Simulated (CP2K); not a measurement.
## Ge2Mo under changes of volume

One of the cells (15.041 Å³/atom); the others are scaled copies at fixed shape and fractional positions:

```
CELL_PARAMETERS angstrom
4.71869 0.00000 0.00000
2.38252 4.07304 0.00000
-3.55060 -2.03652 2.34773
ATOMIC_POSITIONS crystal
Mo 0.00000 0.00000 0.00000
Ge 0.33833 0.33833 0.00000
Ge 0.66167 0.66167 0.00000
```

The cell comes from a database or a generator and needn't be the stable form of this composition.

```yaml
Program: CP2K 2026.2
Functional: PBE
Potentials_or_basis: POTENTIAL_UZH Mo GTH-PBE-q14, Ge GTH-PBE-q4; TZVP-MOLOPT-PBE-GTH basis
Density_cutoff: 6123 eV
k_mesh: 11 × 11 × 11
Occupations: fermi-dirac, width 0.05 eV
Spin: no spin polarisation
```

```csv
volume (Å³/atom),energy over the lowest point (meV/atom),pressure (GPa),largest force (eV/Å)
14.138,80.83,19.6,0.314
14.439,48.76,14.7,0.242
14.740,25.51,10.2,0.175
15.041,10.16,6.3,0.113
15.341,1.91,2.7,0.055
15.642,0.00,-0.5,0.000
15.943,?,?,?
```

**Question.** What does the run at 15.943 Å³/atom give?

**Answer.** Energy over the lowest point 3.78 meV/atom; pressure -3.4 GPa; largest force 0.051 eV/Å.

Worked out: A Birch-Murnaghan fit of order 3 (a polynomial in V^(-2/3)) to the other rows has its minimum at 15.59 Å³/atom with B0 = V·E''(V) = 161 GPa and B' = 4.6 at fixed shape and positions, which overstates the stiffness. It gives 3.80 meV/atom at 15.943 Å³/atom, against the run's 3.78, and -dE/dV = -3.4 GPa, against -3.4.

Energies are extrapolated to zero smearing.

Caveats: the basis of atomic orbitals isn't converged, which shifts pressures, moduli and gaps.

Run times: 7 timed runs behind this (PBE single point; inputs of 3 atoms) took 1.7 to 2.3 min of wall time each (median 1.8 min), on one thread of Arm Neoverse V1. Launch command: `OMP_NUM_THREADS=1 cp2k.psmp -i ge2mo_eos.inp -o ge2mo_eos.out`. The hosts were shared, so the times are rough.
